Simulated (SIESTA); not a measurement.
**CaMg2Bi2 under changes of volume**

One of the cells (29.761 Å³/atom); the others are scaled copies at fixed shape and fractional positions:

```
CELL_PARAMETERS angstrom
4.73000 0.00000 0.00000
-2.36500 4.09630 0.00000
0.00000 0.00000 7.68000
ATOMIC_POSITIONS crystal
Bi 0.66667 0.33333 0.75780
Bi 0.33333 0.66667 0.24220
Ca 0.00000 0.00000 0.00000
Mg 0.66667 0.33333 0.37010
Mg 0.33333 0.66667 0.62990
```

* Program: SIESTA 5.4.2
* Functional: LDA
* Potentials or basis: PseudoDojo 0.4 standard (LDA files)
* Basis: DZP (energy shift 0.003 Ry; two zetas on semicore shells; d shell added on Ca)
* Grid cutoff: 800 Ry
* Energy shift: 0.003 Ry
* k mesh: 5 × 5 × 3
* Occupations: fermi-dirac, width 0.05 eV
* Spin: no spin polarisation

| volume (Å³/atom) | energy over the lowest point (meV/atom) | pressure (GPa) | gap on the mesh (eV) | largest force (eV/Å) |
| --- | --- | --- | --- | --- |
| 27.975 | 5.88 | 1.7 | 0.61 | 0.504 |
| 28.570 | 1.24 | 0.8 | 0.55 | 0.441 |
| 29.166 | 0.00 | -0.1 | 0.47 | 0.383 |
| 29.761 | 1.81 | -0.9 | 0.40 | 0.329 |
| 30.356 | 6.38 | -1.6 | 0.33 | 0.278 |
| 30.951 | ? | ? | ? | ? |
| 31.546 | 22.68 | -2.8 | 0.20 | 0.189 |

What does the run at 30.951 Å³/atom give?

Energy over the lowest point 13.42 meV/atom; pressure -2.2 GPa; gap on the mesh 0.26 eV; largest force 0.232 eV/Å.

Worked out: A Birch-Murnaghan fit of order 3 (a polynomial in V^(-2/3)) to the other rows has its minimum at 29.10 Å³/atom with B0 = V·E''(V) = 41 GPa and B' = 4.2 at fixed shape and positions, which overstates the stiffness. It gives 13.42 meV/atom at 30.951 Å³/atom, against the run's 13.42, and -dE/dV = -2.2 GPa, against -2.2. A straight line through the other rows of the gap, of slope -3.46 eV per unit of ln V, gives 0.27 eV, against the run's 0.26.

Energies are extrapolated to zero smearing.

Caveats: spin-orbit coupling is left out, which as a rule narrows the gap of such compounds by several tenths of an eV; the basis of atomic orbitals isn't converged, which shifts pressures, moduli and gaps; an odd mesh through Γ misses points on the zone boundary, where band edges often lie (some runs).

Time and hardware: 7 timed runs behind this (LDA single point; inputs of 5 atoms) needed 81 to 88 s of wall time each (median 84 s), on one thread of Arm Neoverse V1. Launch command of the longest: `siesta CaMg2Bi2.fdf > CaMg2Bi2.out 2>&1`. The hosts were shared, so the times are rough.
